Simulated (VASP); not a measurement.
# C3N4 (P-6m2) in VASP: further runs

The runs below take C3N4 through electric field gradients, with PBE, r2SCAN.

Program: VASP 6.6.1. These are calculated values, not measurements. Logs are shortened: lines on timing, memory, paths and dates and some standing lists are left out, and cuts for length are marked.

## Step 1: The structure

Symmetry: P-6m2, No. 187, hexagonal system. Conventional cell: a = 7.135 Å, b = 7.135 Å, c = 7.040 Å, α = 90.00°, β = 90.00°, γ = 120.00°. C (site symmetry mm2) has 3 N at 1.34 to 1.47 Å as nearest neighbours. C (site symmetry mm2) has 3 N at 1.33 to 1.39 Å as nearest neighbours. C (site symmetry mm2) is surrounded by 3 N at 1.33 to 1.39 Å. Around C (site symmetry mm2) lie 3 N at 1.33 to 1.48 Å. Around N (site symmetry -6m2) lie 3 C at 1.47 Å. Around N (site symmetry m) lie 2 C at 1.33 to 1.34 Å. Around N (site symmetry -6m2) lie 3 C at 1.39 Å. N (site symmetry m) is surrounded by 2 C at 1.33 Å.

The cell comes from a database or a generator and needn't be the stable form of this composition.

## Step 2: Electric field gradients, PBE

The input, INCAR:

```
SYSTEM = C3N4
  PREC = Accurate
  ENCUT = 520
  EDIFF = 1E-8
  ISMEAR = -1
  SIGMA = 0.02
  LREAL = Auto
  LASPH = .TRUE.
  NELM = 100
  ALGO = Fast
  ISIF = 2
  LWAVE = .FALSE.
  LCHARG = .FALSE.
  GGA = PE
  LEFG = .TRUE.
  NBANDS = 84
```

The input, KPOINTS:

```
Automatic mesh
0
G
  5 5 4
  0 0 0
```

The input, POSCAR:

```
C3N4
1.0
    7.1345423322      0.0000000000      0.0000000000
   -3.5672711661      6.1786949041      0.0000000000
    0.0000000000      0.0000000000      7.0398900000
C N
12 16
Direct
    0.0951920000      0.5475960000      0.0000000000
    0.4524040000      0.9048080000      0.0000000000
    0.4524040000      0.5475960000      0.0000000000
    0.7793750000      0.5587500000      0.0000000000
    0.7793750000      0.2206250000      0.0000000000
    0.4412500000      0.2206250000      0.0000000000
    0.1124745000      0.2249490000      0.5000000000
    0.1124745000      0.8875255000      0.5000000000
    0.7750510000      0.8875255000      0.5000000000
    0.7863990000      0.2136010000      0.5000000000
    0.4272020000      0.2136010000      0.5000000000
    0.7863990000      0.5727980000      0.5000000000
    0.3333333333      0.6666666667      0.0000000000
    0.6684290000      0.0052730000      0.0000000000
    0.3368440000      0.3315710000      0.0000000000
    0.9947270000      0.6631560000      0.0000000000
    0.6666666667      0.3333333333      0.0000000000
    0.0019530000      0.3297450000      0.5000000000
    0.3277920000      0.9980470000      0.5000000000
    0.6702550000      0.6722080000      0.5000000000
    0.0000000000      0.0000000000      0.5000000000
    0.6666666667      0.3333333333      0.5000000000
    0.9947270000      0.3315710000      0.0000000000
    0.3368440000      0.0052730000      0.0000000000
    0.6684290000      0.6631560000      0.0000000000
    0.6702550000      0.9980470000      0.5000000000
    0.3277920000      0.3297450000      0.5000000000
    0.0019530000      0.6722080000      0.5000000000
```

Potentials or basis: VASP PAW PBE potentials, release 64 (C, N).

Started as:

```sh
cat potpaw_PBE.64/C/POTCAR potpaw_PBE.64/N/POTCAR > POTCAR
mpirun -np 1 vasp_std > vasp.out
```

OUTCAR:

```text
SYSTEM = C3N4
   PREC = Accurate
   ENCUT = 520
   EDIFF = 1E-8
   ISMEAR = -1
   LREAL = Auto
   LASPH = .TRUE.
   NELM = 100
   ISIF = 2
   GGA = PE

 ion  position               nearest neighbor table
   1  0.095  0.548  0.000-  16 1.34  23 1.34  13 1.47
   2  0.452  0.905  0.000-  14 1.34  24 1.34  13 1.47
   3  0.452  0.548  0.000-  25 1.34  15 1.34  13 1.47
   4  0.779  0.559  0.000-  16 1.33  25 1.33  17 1.39
   5  0.779  0.221  0.000-  23 1.33  14 1.33  17 1.39
   6  0.441  0.221  0.000-  15 1.33  24 1.33  17 1.39
   7  0.112  0.225  0.500-  18 1.33  27 1.33  21 1.39
   8  0.112  0.888  0.500-  19 1.33  28 1.33  21 1.39
   9  0.775  0.888  0.500-  26 1.33  20 1.33  21 1.39
  10  0.786  0.214  0.500-  18 1.33  26 1.33  22 1.48
  11  0.427  0.214  0.500-  27 1.33  19 1.33  22 1.48
  12  0.786  0.573  0.500-  28 1.33  20 1.33  22 1.48
  13  0.333  0.667  0.000-   1 1.47   2 1.47   3 1.47
  14  0.668  0.005  0.000-   5 1.33   2 1.34
  15  0.337  0.332  0.000-   6 1.33   3 1.34
  16  0.995  0.663  0.000-   4 1.33   1 1.34
  17  0.667  0.333  0.000-   5 1.39   6 1.39   4 1.39
  18  0.002  0.330  0.500-   7 1.33  10 1.33
  19  0.328  0.998  0.500-   8 1.33  11 1.33
  20  0.670  0.672  0.500-   9 1.33  12 1.33
  21  0.000  0.000  0.500-   8 1.39   9 1.39   7 1.39
  22  0.667  0.333  0.500-  10 1.48  11 1.48  12 1.48
  23  0.995  0.332  0.000-   5 1.33   1 1.34
  24  0.337  0.005  0.000-   6 1.33   2 1.34
  25  0.668  0.663  0.000-   4 1.33   3 1.34
  26  0.670  0.998  0.500-   9 1.33  10 1.33
  27  0.328  0.330  0.500-   7 1.33  11 1.33
  28  0.002  0.672  0.500-   8 1.33  12 1.33

  LATTYP: Found a hexagonal cell.
 ALAT       =     7.1345423322
 C/A-ratio  =     0.9867332300

  Lattice vectors:

 A1 = (   7.1345423322,   0.0000000000,   0.0000000000)
 A2 = (  -3.5672711661,   6.1786949041,   0.0000000000)
 A3 = (   0.0000000000,   0.0000000000,   7.0398900000)

Analysis of symmetry for initial positions (statically):
=====================================================================
 Subroutine PRICEL returns:
 Original cell was already a primitive cell.

 Routine SETGRP: Setting up the symmetry group for a
 hexagonal supercell.

 Subroutine GETGRP returns: Found 12 space group operations
 (whereof 12 operations were pure point group operations)
 out of a pool of 24 trial point group operations.

The static configuration has the point symmetry D_3h.

Analysis of symmetry for dynamics (positions and initial velocities):
=====================================================================
 Subroutine PRICEL returns:
 Original cell was already a primitive cell.

 Routine SETGRP: Setting up the symmetry group for a
 hexagonal supercell.

 Subroutine GETGRP returns: Found 12 space group operations
 (whereof 12 operations were pure point group operations)
 out of a pool of 24 trial point group operations.

The dynamic configuration has the point symmetry D_3h.

 Subroutine INISYM returns: Found 12 space group operations
 (whereof 12 operations are pure point group operations),
 and found     1 'primitive' translations

----------------------------------------------------------------------------------------

                                     Primitive cell

  volume of cell :     310.3336

  direct lattice vectors                    reciprocal lattice vectors
     7.134542332  0.000000000  0.000000000     0.140163160  0.080923238  0.000000000
    -3.567271166  6.178694904  0.000000000     0.000000000  0.161846477  0.000000000
     0.000000000  0.000000000  7.039890000     0.000000000  0.000000000  0.142047674

  length of vectors
     7.134542332  7.134542332  7.039890000     0.161846477  0.161846477  0.142047674

  position of ions in fractional coordinates (direct lattice)
     0.095192000  0.547596000  0.000000000
     0.452404000  0.904808000  0.000000000
     0.452404000  0.547596000  0.000000000
     0.779375000  0.558750000  0.000000000
     0.779375000  0.220625000  0.000000000
     0.441250000  0.220625000  0.000000000
[... 20 lines left out ...]
     0.327792000  0.329745000  0.500000000
[... 103 lines left out ...]
   TEBEG  =    0.0;   TEEND  =   0.0 temperature during run
   PSTRESS=    0.0 pullay stress
   NELECT =     128.0000    total number of electrons
   NUPDOWN=      -1.0000    fix difference up-down
   EMIN   =  10.00;   EMAX   =-10.00  energy-range for DOS
   EFERMI =   0.00;   METHOD = LEGACY
   ISMEAR =    -1;   SIGMA  =   0.02  broadening in eV -4-tet -1-fermi 0-gaus
   EFERMI_NEDOS =   21; number of points for ismear=-14 and -15
   IALGO  =     68    algorithm
   IMIX   =      4    mixing-type and parameters
     AMIX     =   0.40;   BMIX     =  1.00
     AMIX_MAG =   1.60;   BMIX_MAG =  1.00
  volume/ion in A,a.u.               =      11.08        74.79
  Fermi-wavevector in a.u.,A,eV,Ry     =   1.218621  2.302859 20.205149  1.485037
  Thomas-Fermi vector in A             =   2.353901
   LORBIT       =      0    0 simple, 1 ext, 2 COOP (PROOUT), +10 PAW based schemes
   GGA     = PE    functional components
   LHFCALC =     F    Hartree Fock is set to
   AEXX    =    0.0000 exact exchange contribution
   IVDW    =     0    specifies the selected vdW correction
   LEPSILON=     F    determine dielectric tensor
   LRPA    =     F    only Hartree local field effects (RPA)
 non-spin polarized calculation
 RMM-DIIS sequential band-by-band and
  energy-cutoff  :      520.00
  volume of cell :      310.33
 maximum number of plane-waves:      8385
 NGX is ok and might be reduce to    54
   NGX = 27   NGY = 27   NGZ = 27

 number of electron     127.9999989 magnetization

 Free energy of the ion-electron system (eV)
  ---------------------------------------------------
  ext. energy  EPLUGINS =         0.00000000
  ---------------------------------------------------
  free energy    TOTEN  =      -235.83143426 eV

  energy without entropy =     -235.83143426  energy(sigma->0) =     -235.83143426

 E-fermi :   2.3658     XC(G=0):  -8.9254

 val. band max:        1.9351912910   @ k =   0.0000   0.0000   0.0000
 cond. band min:       3.0747702508   @ k =   0.4000   0.2000   0.0000
 fundamental gap:      1.1395789598
 Fermi energy:         2.3657523278

 k-point     1 :       0.0000    0.0000    0.0000
  band No.  band energies     occupation
      1     -20.9076      2.00000
      2     -20.8441      2.00000
      3     -18.4548      2.00000
      4     -18.4548      2.00000
      5     -18.4292      2.00000
      6     -18.3944      2.00000
[... 1174 lines left out ...]
     75       8.4303      0.00000
     76       8.4842      0.00000
 [bands above 76 left out]

------------------------ aborting loop because EDIFF is reached ----------------------------------------

  FORCE on cell =-STRESS in cart. coord.  units (eV):
  Direction    XX          YY          ZZ          XY          YZ          ZX
  --------------------------------------------------------------------------------------
  -------------------------------------------------------------------------------------
  Total       -0.3670942     -0.3670942      1.0234404      0.0000000      0.0000000     -0.0000000
  in kB       -1.8952190     -1.8952190      5.2837758      0.0000000      0.0000000     -0.0000000
  external PRESSURE =       0.4977792 kB  Pullay stress =       0.0000000 kB

 VOLUME and BASIS-vectors are now :
 -----------------------------------------------------------------------------
  energy-cutoff  :      520.00
  volume of cell :      310.33
      direct lattice vectors                 reciprocal lattice vectors
     7.134542332  0.000000000  0.000000000     0.140163160  0.080923238  0.000000000
    -3.567271166  6.178694904  0.000000000     0.000000000  0.161846477  0.000000000
     0.000000000  0.000000000  7.039890000     0.000000000  0.000000000  0.142047674

 POSITION                                       TOTAL-FORCE (eV/Angst)
 -----------------------------------------------------------------------------------
     -1.27427      3.38343      0.00000        -0.037822     -0.021836      0.000000
      0.00000      5.59053      0.00000        -0.000000      0.043673     -0.000000
      1.27427      3.38343      0.00000         0.037822     -0.021836      0.000000
      3.56727      3.45235      0.00000         0.000000     -0.036662      0.000000
      4.77345      1.36317      0.00000        -0.031751      0.018331     -0.000000
      2.36109      1.36317      0.00000         0.031751      0.018331     -0.000000
[... 20 lines left out ...]
      1.16236      2.03739      3.51994         0.047878     -0.039056     -0.000000
     -2.38401      4.15337      3.51994        -0.057762     -0.021936     -0.000000
 -----------------------------------------------------------------------------------
    total drift:                                0.000011     -0.000006      0.000000

  FREE ENERGIE OF THE ION-ELECTRON SYSTEM (eV)
  ---------------------------------------------------
  free  energy   TOTEN  =      -235.8314342578 eV

  energy  without entropy=     -235.8314342578  energy(sigma->0) =     -235.83143426

 Electric field gradients (V/A^2)
---------------------------------------------------------------------
 ion       V_xx      V_yy      V_zz      V_xy      V_xz      V_yz
---------------------------------------------------------------------
   1      -5.496   -19.310    24.806    11.962     0.000     0.000
   2     -26.216     1.410    24.806    -0.001     0.000    -0.000
   3      -5.496   -19.310    24.806   -11.963    -0.000     0.000
   4     -34.396     8.891    25.504    -0.001    -0.000     0.000
   5      -1.930   -23.574    25.505   -18.745    -0.000     0.000
   6      -1.930   -23.574    25.504    18.744    -0.000     0.000
[... 20 lines left out ...]
  27      54.355   -92.617    38.262     2.050     0.000    -0.000
  28     -57.650    19.388    38.262    62.615    -0.000    -0.000
---------------------------------------------------------------------

 Electric field gradients after diagonalization (V/A^2)
 (convention: |V_zz| > |V_xx| > |V_yy|)
----------------------------------------------------------------------
 ion       V_xx      V_yy      V_zz     asymmetry (V_yy - V_xx)/ V_zz
----------------------------------------------------------------------
   1      24.806     1.410   -26.216       0.892
   2      24.806     1.410   -26.216       0.892
   3      24.806     1.411   -26.217       0.892
   4      25.504     8.891   -34.396       0.483
   5      25.505     8.892   -34.397       0.483
   6      25.504     8.891   -34.396       0.483
[... 20 lines left out ...]
  27      54.383    38.262   -92.646       0.174
  28      54.383    38.262   -92.645       0.174
----------------------------------------------------------------------

           NMR quadrupolar parameters

 Cq : quadrupolar parameter    Cq=e*Q*V_zz/h
 eta: asymmetry parameters     (V_yy - V_xx)/ V_zz
 Q  : nuclear electric quadrupole moment in mb (millibarn)
----------------------------------------------------------------------
 ion       Cq(MHz)       eta       Q (mb)
----------------------------------------------------------------------
   1      -0.063       0.892       1.000
   2      -0.063       0.892       1.000
   3      -0.063       0.892       1.000
   4      -0.083       0.483       1.000
   5      -0.083       0.483       1.000
   6      -0.083       0.483       1.000
[... 20 lines left out ...]
  27      -0.224       0.174       1.000
  28      -0.224       0.174       1.000
----------------------------------------------------------------------
```

Run time: 9.9 min. Hardware: 1 thread of Intel Xeon Platinum 8559C (Emerald Rapids), shared host; peak memory 0.51 GiB.

What came out:

```yaml
Free_energy: -235.8314 eV
Pressure: 0.0 GPa
Largest_force: 0.062 eV/Å
Band_gap_on_the_k_mesh: 1.14 eV, indirect (least direct gap 1.31 eV)
```

Forces in eV/Å, atoms in the order of the input:
```
C   -0.038 -0.022  0.000
C    0.000  0.044  0.000
C    0.038 -0.022  0.000
C    0.000 -0.037  0.000
C   -0.032  0.018  0.000
C    0.032  0.018  0.000
C    0.000 -0.046  0.000
C   -0.039  0.023  0.000
C    0.039  0.023  0.000
C    0.050 -0.029  0.000
C   -0.050 -0.029  0.000
C    0.000  0.057  0.000
N    0.000  0.000  0.000
N   -0.042  0.000  0.000
N    0.021  0.036  0.000
N    0.021 -0.037  0.000
N    0.000  0.000  0.000
N   -0.048 -0.039  0.000
N   -0.010  0.061  0.000
N    0.058 -0.022  0.000
N    0.000  0.000  0.000
N    0.000  0.000  0.000
N   -0.021  0.036  0.000
N    0.042  0.000  0.000
N   -0.021 -0.037  0.000
N    0.010  0.061  0.000
N    0.048 -0.039  0.000
N   -0.058 -0.022  0.000
```

Stress tensor (GPa, compression positive):
```
-0.19  0.00  0.00
 0.00 -0.19  0.00
 0.00  0.00  0.53
```

Levels at points of the mesh, in eV from the valence-band top:
| k point | band 62 | band 63 | band 64 | band 65 | band 66 | band 67 |
| --- | --- | --- | --- | --- | --- | --- |
| (0.00, 0.00, 0.00) | -0.58 | -0.05 | 0.00 | 2.07 | 2.07 | 2.39 |
| (0.00, 0.00, 0.50) | -0.65 | -0.03 | 0.00 | 2.21 | 2.21 | 2.22 |

Electric field gradients, principal values (V/Å²):
| atom | Vxx | Vyy | Vzz |
| --- | --- | --- | --- |
| 1 C | 1.410 | 24.806 | -26.216 |
| 2 C | 1.410 | 24.806 | -26.216 |
| 3 C | 1.411 | 24.806 | -26.217 |
| 4 C | 8.891 | 25.504 | -34.396 |
| 5 C | 8.892 | 25.505 | -34.397 |
| 6 C | 8.891 | 25.504 | -34.396 |
| 7 C | 7.899 | 26.207 | -34.106 |
| 8 C | 7.900 | 26.207 | -34.107 |
| 9 C | 7.899 | 26.207 | -34.106 |
| 10 C | 3.409 | 23.649 | -27.058 |
| 11 C | 3.408 | 23.649 | -27.057 |
| 12 C | 3.408 | 23.649 | -27.057 |
| 13 N | 39.588 | 39.589 | -79.177 |
| 14 N | 37.560 | 54.954 | -92.514 |
| 15 N | 37.560 | 54.954 | -92.513 |
| 16 N | 37.560 | 54.954 | -92.514 |
| 17 N | 11.868 | 11.873 | -23.741 |
| 18 N | 38.262 | 54.383 | -92.645 |
| 19 N | 38.262 | 54.383 | -92.645 |
| 20 N | 38.262 | 54.383 | -92.646 |
| 21 N | 11.263 | 11.268 | -22.530 |
| 22 N | 39.850 | 39.852 | -79.702 |
| 23 N | 37.560 | 54.954 | -92.514 |
| 24 N | 37.560 | 54.954 | -92.514 |
| 25 N | 37.560 | 54.954 | -92.513 |
| 26 N | 38.262 | 54.383 | -92.645 |
| 27 N | 38.262 | 54.383 | -92.646 |
| 28 N | 38.262 | 54.383 | -92.645 |

Caveat: an odd mesh through Γ misses points on the zone boundary, where band edges often lie; this functional lacks dispersion, which binds the layers, so the pressure and a relaxed spacing across them are unreliable. As with any semilocal functional, this PBE gap is likely too small.

(Part 1 of 2 ends here.)
